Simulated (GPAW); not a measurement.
# TiPt3 (Pm-3m) in GPAW: settings compared

The runs below take TiPt3 through relaxation of cell and atoms, with PBEsol, PBEsol+D3, PBEsol+D3(BJ), PBEsol+D3(BJ)+ATM, PBEsol+D4.

All numbers are computed with GPAW 26.7.0; they aren't measurements. Logs are shortened: lines on timing, memory, paths and dates and some standing lists are left out, and cuts for length are marked. The log counts tension as positive stress, the text compression.

**1. The structure**

The structure is cubic, space group Pm-3m (No. 221). Conventional cell: a = 3.897 Å, b = 3.897 Å, c = 3.897 Å, α = 90.00°, β = 90.00°, γ = 90.00°. Pt (site symmetry 4/mmm) is surrounded by 8 Pt at 2.76 Å and 4 Ti at 2.76 Å. Ti (site symmetry m-3m) is surrounded by 12 Pt at 2.76 Å.

**2. Relaxation of cell and atoms, PBEsol**

Contents of run.py:

```python
from ase import Atoms
from ase.filters import FrechetCellFilter
from ase.io import write
from ase.optimize import BFGS
from gpaw import GPAW, PW, setup_paths

setup_paths.insert(0, '.')

atoms = Atoms(['Pt', 'Pt', 'Pt', 'Ti'],
              cell=[[3.897, 0.0, 0.0],
                    [0.0, 3.897, 0.0],
                    [0.0, 0.0, 3.897]],
              scaled_positions=[[0.5, 0.5, 0.0],
                                [0.5, 0.0, 0.5],
                                [0.0, 0.5, 0.5],
                                [0.0, 0.0, 0.0]],
              pbc=True)

calc = GPAW(mode=PW(600),
            xc='PBEsol',
            kpts={'size': (7, 7, 7), 'gamma': True},
            occupations={'name': 'fermi-dirac', 'width': 0.05},
            nbands=52,
            convergence={'density': 1e-05, 'forces': 0.0001},
            maxiter=150,
            txt='gpaw.txt')
atoms.calc = calc
opt = BFGS(FrechetCellFilter(atoms), trajectory='relax.traj', logfile='-')
done = opt.run(fmax=0.02, steps=60)
calc.write('gs.gpw')
write('result.traj', atoms)
print('Converged:', done)
print('Cell:', atoms.cell.cellpar().round(4))
print('Volume:', round(atoms.get_volume(), 4))
print(atoms.get_scaled_positions().round(5))
```

Potentials or basis: PAW data sets generated in the run's folder for this functional, pw.

Launch:

```bash
$ gpaw-setup -f PBEsol Pt Ti
$ OMP_NUM_THREADS=1 python run.py
```

gpaw.txt:

```text
__  _  _
 | _ |_)|_||  |
 |__||  | ||/\| - 26.7.0

Input parameters:
  mode=PW(ecut=600.0),
  convergence={'density': 1e-05, 'forces': 0.0001},
  kpts=MonkhorstPack(size=(7, 7, 7), gamma=True),
  maxiter=150,
  nbands=52,
  occupations=Occupations(name='fermi-dirac', width=0.05),
  xc=XC(name='PBEsol')

Diagonalizing LCAO Hamiltonian
Converting LCAO to pw mode
   .---------.
  /|         |
 * |         |
 |Pt         |
 | |         |
 | .--Pt-----.
 |/    Pt   /
 Ti--------*

Atoms  # Å, Bohr magnetons
|   | symbol |        x |        y |        z |    initial magnetic moments |
|---|--------|----------|----------|----------|-----------------------------|
| 0 |     Pt | 1.948500 | 1.948500 | 0.000000 | ( 0.0000,  0.0000,  0.0000) |
| 1 |     Pt | 1.948500 | 0.000000 | 1.948500 | ( 0.0000,  0.0000,  0.0000) |
| 2 |     Pt | 0.000000 | 1.948500 | 1.948500 | ( 0.0000,  0.0000,  0.0000) |
| 3 |     Ti | 0.000000 | 0.000000 | 0.000000 | ( 0.0000,  0.0000,  0.0000) |

Unit cell  # Å
| periodic |        x |        y |        z |  lengths |    angles |
|----------|----------|----------|----------|----------|-----------|
|      yes | 3.897000 | 0.000000 | 0.000000 | 3.897000 | 90.000000 |
|      yes | 0.000000 | 3.897000 | 0.000000 | 3.897000 | 90.000000 |
|      yes | 0.000000 | 0.000000 | 3.897000 | 3.897000 | 90.000000 |

Number of symmetries: 48
Symmetry operations  # r_c * U_cc + t_c -> r_c
|    | kind |            matrix            |
|----|------|------------------------------|
|  0 |  E   |  1, 0, 0,  0, 1, 0,  0, 0, 1 |
|  1 |  σ   |  1, 0, 0,  0, 1, 0,  0, 0,-1 |
|  2 |  σ   |  1, 0, 0,  0, 0, 1,  0, 1, 0 |
|  3 |  C4  |  1, 0, 0,  0, 0, 1,  0,-1, 0 |
|  4 |  C4  |  1, 0, 0,  0, 0,-1,  0, 1, 0 |
|  5 |  σ   |  1, 0, 0,  0, 0,-1,  0,-1, 0 |
|  6 |  σ   |  1, 0, 0,  0,-1, 0,  0, 0, 1 |
|  7 |  C2  |  1, 0, 0,  0,-1, 0,  0, 0,-1 |
|  8 |  σ   |  0, 1, 0,  1, 0, 0,  0, 0, 1 |
|  9 |  C2  |  0, 1, 0,  1, 0, 0,  0, 0,-1 |
| 10 |  C3  |  0, 1, 0,  0, 0, 1,  1, 0, 0 |
| 11 |  S6  |  0, 1, 0,  0, 0, 1, -1, 0, 0 |
| 12 |  S6  |  0, 1, 0,  0, 0,-1,  1, 0, 0 |
| 13 |  C3  |  0, 1, 0,  0, 0,-1, -1, 0, 0 |
| 14 |  C4  |  0, 1, 0, -1, 0, 0,  0, 0, 1 |
| 15 |  S4  |  0, 1, 0, -1, 0, 0,  0, 0,-1 |
| 16 |  C3  |  0, 0, 1,  1, 0, 0,  0, 1, 0 |
| 17 |  S6  |  0, 0, 1,  1, 0, 0,  0,-1, 0 |
| 18 |  σ   |  0, 0, 1,  0, 1, 0,  1, 0, 0 |
| 19 |  C4  |  0, 0, 1,  0, 1, 0, -1, 0, 0 |
| 20 |  C2  |  0, 0, 1,  0,-1, 0,  1, 0, 0 |
| 21 |  S4  |  0, 0, 1,  0,-1, 0, -1, 0, 0 |
[... 201 lines left out ...]
|         18 |         5.694 |     2.000 |
|         19 |         5.694 |     2.000 |
|         20 |         8.799 |     2.000 |
|         21 |         8.799 |     2.000 |
|         22 |         8.799 |     2.000 |
|         23 |        10.732 |     2.000 |
[... 8 lines left out ...]
|         32 |        14.007 |     0.000 |
|         33 |        14.007 |     0.000 |
|        ... |               |           |
|         51 |        32.325 |     0.000 |

No gap
No difference between direct/indirect transitions

Stress tensor  # eV/Ang^3
|         x |         y |         z |
|-----------|-----------|-----------|
| -0.002415 |  0.000000 |  0.000000 |
|  0.000000 | -0.002415 |  0.000000 |
|  0.000000 |  0.000000 | -0.002415 |

Forces  # eV/Ang
|        x |        y |        z |
|----------|----------|----------|
| -0.00000 | -0.00000 |  0.00000 |  # Pt   0
| -0.00000 |  0.00000 | -0.00000 |  # Pt   1
|  0.00000 | -0.00000 | -0.00000 |  # Pt   2
| -0.00000 |  0.00000 |  0.00000 |  # Ti   3

Interpolating wave functions to new cell
   .---------.
  /|         |
 * |         |
 |Pt         |
 | |  Pt     |
 | .---------.
 |/    Pt   /
 Ti--------*

Atoms  # Å, Bohr magnetons
|   | symbol |         x |        y |        z |    initial magnetic moments |
|---|--------|-----------|----------|----------|-----------------------------|
| 0 |     Pt |  1.948749 | 1.948749 | 0.000000 | ( 0.0000,  0.0000,  0.0000) |
| 1 |     Pt |  1.948749 | 0.000000 | 1.948749 | ( 0.0000,  0.0000,  0.0000) |
| 2 |     Pt |  0.000000 | 1.948749 | 1.948749 | ( 0.0000,  0.0000,  0.0000) |
| 3 |     Ti | -0.000000 | 0.000000 | 0.000000 | ( 0.0000,  0.0000,  0.0000) |

Unit cell  # Å
| periodic |        x |        y |        z |  lengths |    angles |
|----------|----------|----------|----------|----------|-----------|
|      yes | 3.897497 | 0.000000 | 0.000000 | 3.897497 | 90.000000 |
|      yes | 0.000000 | 3.897497 | 0.000000 | 3.897497 | 90.000000 |
|      yes | 0.000000 | 0.000000 | 3.897497 | 3.897497 | 90.000000 |

Number of symmetries: 48
Symmetry operations  # r_c * U_cc + t_c -> r_c
|    | kind |            matrix            |
|----|------|------------------------------|
|  0 |  E   |  1, 0, 0,  0, 1, 0,  0, 0, 1 |
|  1 |  σ   |  1, 0, 0,  0, 1, 0,  0, 0,-1 |
|  2 |  σ   |  1, 0, 0,  0, 0, 1,  0, 1, 0 |
|  3 |  C4  |  1, 0, 0,  0, 0, 1,  0,-1, 0 |
|  4 |  C4  |  1, 0, 0,  0, 0,-1,  0, 1, 0 |
|  5 |  σ   |  1, 0, 0,  0, 0,-1,  0,-1, 0 |
|  6 |  σ   |  1, 0, 0,  0,-1, 0,  0, 0, 1 |
|  7 |  C2  |  1, 0, 0,  0,-1, 0,  0, 0,-1 |
|  8 |  σ   |  0, 1, 0,  1, 0, 0,  0, 0, 1 |
|  9 |  C2  |  0, 1, 0,  1, 0, 0,  0, 0,-1 |
| 10 |  C3  |  0, 1, 0,  0, 0, 1,  1, 0, 0 |
| 11 |  S6  |  0, 1, 0,  0, 0, 1, -1, 0, 0 |
| 12 |  S6  |  0, 1, 0,  0, 0,-1,  1, 0, 0 |
| 13 |  C3  |  0, 1, 0,  0, 0,-1, -1, 0, 0 |
| 14 |  C4  |  0, 1, 0, -1, 0, 0,  0, 0, 1 |
| 15 |  S4  |  0, 1, 0, -1, 0, 0,  0, 0,-1 |
| 16 |  C3  |  0, 0, 1,  1, 0, 0,  0, 1, 0 |
| 17 |  S6  |  0, 0, 1,  1, 0, 0,  0,-1, 0 |
| 18 |  σ   |  0, 0, 1,  0, 1, 0,  1, 0, 0 |
| 19 |  C4  |  0, 0, 1,  0, 1, 0, -1, 0, 0 |
| 20 |  C2  |  0, 0, 1,  0,-1, 0,  1, 0, 0 |
| 21 |  S4  |  0, 0, 1,  0,-1, 0, -1, 0, 0 |
[... 197 lines left out ...]
|         18 |         5.691 |     2.000 |
|         19 |         5.691 |     2.000 |
|         20 |         8.794 |     2.000 |
|         21 |         8.794 |     2.000 |
|         22 |         8.794 |     2.000 |
|         23 |        10.726 |     2.000 |
[... 8 lines left out ...]
|         32 |        14.000 |     0.000 |
|         33 |        14.000 |     0.000 |
|        ... |               |           |
|         51 |        32.315 |     0.000 |

No gap
No difference between direct/indirect transitions

Stress tensor  # eV/Ang^3
|         x |         y |         z |
|-----------|-----------|-----------|
| -0.001786 |  0.000000 |  0.000000 |
|  0.000000 | -0.001786 |  0.000000 |
|  0.000000 |  0.000000 | -0.001786 |

Forces  # eV/Ang
|        x |        y |       z |
|----------|----------|---------|
|  0.00000 |  0.00000 | 0.00000 |  # Pt   0
|  0.00000 |  0.00000 | 0.00000 |  # Pt   1
| -0.00000 |  0.00000 | 0.00000 |  # Pt   2
| -0.00000 | -0.00000 | 0.00000 |  # Ti   3

Interpolating wave functions to new cell

         Pt
            Pt
              Pt
       Ti

Atoms  # Å, Bohr magnetons
|   | symbol |         x |         y |         z |    initial magnetic moments |
|---|--------|-----------|-----------|-----------|-----------------------------|
| 0 |     Pt |  1.949457 |  1.949457 |  0.000000 | ( 0.0000,  0.0000,  0.0000) |
| 1 |     Pt |  1.949457 | -0.000000 |  1.949457 | ( 0.0000,  0.0000,  0.0000) |
| 2 |     Pt | -0.000000 |  1.949457 |  1.949457 | ( 0.0000,  0.0000,  0.0000) |
| 3 |     Ti |  0.000000 |  0.000000 | -0.000000 | ( 0.0000,  0.0000,  0.0000) |

Unit cell  # Å
| periodic |         x |         y |        z |  lengths |    angles |
|----------|-----------|-----------|----------|----------|-----------|
|      yes |  3.898914 | -0.000000 | 0.000000 | 3.898914 | 90.000000 |
|      yes | -0.000000 |  3.898914 | 0.000000 | 3.898914 | 90.000000 |
|      yes |  0.000000 | -0.000000 | 3.898914 | 3.898914 | 90.000000 |

Number of symmetries: 48
Symmetry operations  # r_c * U_cc + t_c -> r_c
|    | kind |            matrix            |
|----|------|------------------------------|
|  0 |  E   |  1, 0, 0,  0, 1, 0,  0, 0, 1 |
|  1 |  σ   |  1, 0, 0,  0, 1, 0,  0, 0,-1 |
|  2 |  σ   |  1, 0, 0,  0, 0, 1,  0, 1, 0 |
|  3 |  C4  |  1, 0, 0,  0, 0, 1,  0,-1, 0 |
|  4 |  C4  |  1, 0, 0,  0, 0,-1,  0, 1, 0 |
|  5 |  σ   |  1, 0, 0,  0, 0,-1,  0,-1, 0 |
|  6 |  σ   |  1, 0, 0,  0,-1, 0,  0, 0, 1 |
|  7 |  C2  |  1, 0, 0,  0,-1, 0,  0, 0,-1 |
|  8 |  σ   |  0, 1, 0,  1, 0, 0,  0, 0, 1 |
|  9 |  C2  |  0, 1, 0,  1, 0, 0,  0, 0,-1 |
| 10 |  C3  |  0, 1, 0,  0, 0, 1,  1, 0, 0 |
| 11 |  S6  |  0, 1, 0,  0, 0, 1, -1, 0, 0 |
| 12 |  S6  |  0, 1, 0,  0, 0,-1,  1, 0, 0 |
| 13 |  C3  |  0, 1, 0,  0, 0,-1, -1, 0, 0 |
| 14 |  C4  |  0, 1, 0, -1, 0, 0,  0, 0, 1 |
| 15 |  S4  |  0, 1, 0, -1, 0, 0,  0, 0,-1 |
| 16 |  C3  |  0, 0, 1,  1, 0, 0,  0, 1, 0 |
| 17 |  S6  |  0, 0, 1,  1, 0, 0,  0,-1, 0 |
| 18 |  σ   |  0, 0, 1,  0, 1, 0,  1, 0, 0 |
| 19 |  C4  |  0, 0, 1,  0, 1, 0, -1, 0, 0 |
| 20 |  C2  |  0, 0, 1,  0,-1, 0,  1, 0, 0 |
| 21 |  S4  |  0, 0, 1,  0,-1, 0, -1, 0, 0 |
[... 197 lines left out ...]
|         21 |         8.779 |     2.000 |
|         22 |         8.779 |     2.000 |
|         23 |        10.708 |     2.000 |
|         24 |        10.708 |     2.000 |
|         25 |        11.842 |     2.000 |
|         26 |        12.415 |     1.002 |
[... 8 lines left out ...]
|         35 |        14.461 |     0.000 |
|         36 |        14.461 |     0.000 |
|        ... |               |           |
|         51 |        32.289 |     0.000 |

No gap
No difference between direct/indirect transitions

Stress tensor  # eV/Ang^3
|         x |         y |        z |
|-----------|-----------|----------|
|  0.000010 | -0.000000 | 0.000000 |
| -0.000000 |  0.000010 | 0.000000 |
|  0.000000 |  0.000000 | 0.000010 |

Forces  # eV/Ang
|        x |        y |        z |
|----------|----------|----------|
|  0.00000 |  0.00000 |  0.00000 |  # Pt   0
|  0.00000 |  0.00000 |  0.00000 |  # Pt   1
|  0.00000 |  0.00000 |  0.00000 |  # Pt   2
| -0.00000 | -0.00000 | -0.00000 |  # Ti   3

# Writing to gs.gpw (mode='')
```

Wall time 2.2 min (1 thread of AMD EPYC 7R43 (Zen 3), shared host); peak memory 0.24 GiB.

What came out:

- Free energy: -32.5417 eV
- Relaxed volume: 14.82 Å³/atom
- Relaxed cell: a = 3.899 Å, b = 3.899 Å, c = 3.899 Å, α = 90.00°, β = 90.00°, γ = 90.00°
- Space group after relaxing (to 0.05 Å): Pm-3m (No. 221)
- Energy gained by relaxing: 0.1 meV/atom
- Ionic steps: 3
- Pressure after relaxing: 0.0 GPa
- Band gap on the k mesh: none (metal or under the smearing width)

The path:
```
step  energy change (eV)  largest force (eV/Å)  pressure (GPa)  volume (Å³)
   1              0.0000                0.0000            0.39        59.18
   2             -0.0002                0.0000            0.29        59.20
   3             -0.0003                0.0000            0.00        59.27
```

Final structure:
```
CELL_PARAMETERS angstrom
3.89891 0.00000 0.00000
0.00000 3.89891 0.00000
0.00000 0.00000 3.89891
ATOMIC_POSITIONS crystal
Pt 0.50000 0.50000 0.00000
Pt 0.50000 0.00000 0.50000
Pt 0.00000 0.50000 0.50000
Ti 0.00000 0.00000 0.00000
```

Levels at points of the mesh, in eV from the Fermi level:
| k point | band 26 | band 27 | band 28 | band 29 | band 30 | band 31 | band 32 | band 33 | band 34 | band 35 |
| --- | --- | --- | --- | --- | --- | --- | --- | --- | --- | --- |
| (0.00, 0.00, 0.00) | -0.57 | 0.00 | 0.00 | 0.00 | 1.39 | 1.39 | 1.56 | 1.56 | 1.56 | 2.05 |

Caveat: the real-space grid changes only in steps as the cell moves. Spin-orbit coupling is left out, which matters for the levels of Pt.

[end of part 1 of 3]
